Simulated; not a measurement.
CdSe:

```xyz
2
Lattice="0.0000 3.0703 3.0703 3.0703 0.0000 3.0703 3.0703 3.0703 0.0000" Properties=species:S:1:pos:R:3 pbc="T T T"
Cd    0.0000    0.0000    0.0000
Se    1.5351    1.5351    1.5351
```

Measurements of this composition are mostly on another form, of space group No. 186.

Program: an electronic-structure code. Alike in all runs: task band structure; potentials or basis all-electron LAPW, scalar-relativistic; no spin polarisation; cell as given; k mesh 8 × 8 × 8; cutoff (eV) 266; smearing fermi-dirac 0.05 eV; basis error allowed 0.001 eV/atom.

Problem. Order these runs on this cell by their band gap on the k mesh, lowest first.
A. level r2SCAN
B. level RPBE
C. level PBE

Solution. C (0.55 eV), B (0.73 eV), A (1.04 eV).

Run times: 3 timed runs behind this (inputs of 2 atoms) took 21 to 27 s of wall time each, on one thread of Arm Neoverse V1 or Arm Neoverse V2. The hosts were shared with other jobs. The program was a development build.
